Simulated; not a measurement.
Set up this calculation, as the native input.

- Task: single point
- Functional: PBE
- Potentials or basis: built-in PAW
- Cutoff: 420 eV (not typed: the program's choice for these potentials)
- k mesh: 9 × 9 × 5
- Occupations: gaussian, width 0.03 eV
- Spin: collinear spin, ferromagnetic start
- Starting moments: [0.0, 0.0, 3.0] μB

CrSe2:

```
Se Cr
1.0
     3.52807    0.00000    0.00000
    -1.76403    3.05539    0.00000
     0.00000    0.00000    5.77303
Se Cr
2 1
Direct
  0.33333 0.66667 0.24715
  0.66667 0.33333 0.75285
  0.00000 0.00000 0.00000
```

The cell comes from a database or a generator and needn't be the stable form of this composition.

One way to write it, as run:

input.yaml

```yaml
crystal:
  lattice:
    - [3.5280658036, 0.0, 0.0]
    - [-1.7640329018, 3.0553946121, 0.0]
    - [0.0, 0.0, 5.7730268628]
  atoms:
    - { symbol: Se, position: [0.3333333333, 0.6666666667, 0.24714899] }
    - { symbol: Se, position: [0.6666666667, 0.3333333333, 0.75285101] }
    - { symbol: Cr, position: [0.0, 0.0, 0.0], spin: 3.0 }
hamiltonian:
  xc: pbe
  pseudopotentials: { kind: paw }
magnetization:
  spin_polarized: true
kpoints:
  mp_grid: { grid: [9, 9, 5] }
scf:
  occupations: { method: gaussian, width: 0.03 }
output:
  forces: true
  stress: true
  eigenvalues: true
```

Potentials or basis: built-in PAW.

Command:

```sh
$ dft run input.yaml --threads 2 --pin off --max-ram 5632MiB --backend cpu --events-out ev --progress --plain --runs-dir out
```

Results of the run:

```
Pressure               : 0.3 GPa
Largest force          : 0.122 eV/Å
Band gap on the k mesh : none (metal or under the smearing width)
Net moment             : 2.19 μB per cell
Absolute moment        : 3.15 μB per cell
Site moments           : Se -0.17; Cr +2.41 μB
```

Caveat: this functional lacks dispersion, which binds the layers, so the pressure and a relaxed spacing across them are unreliable; a cell with one magnetic atom can't hold antiferromagnetic order, which such compounds often take.

It took 7.3 s on 2 threads of Intel(R) Xeon(R) Platinum 8259CL CPU @ 2.50GHz (Skylake/Cascade Lake), on a shared host, peak memory 0.51 GiB.
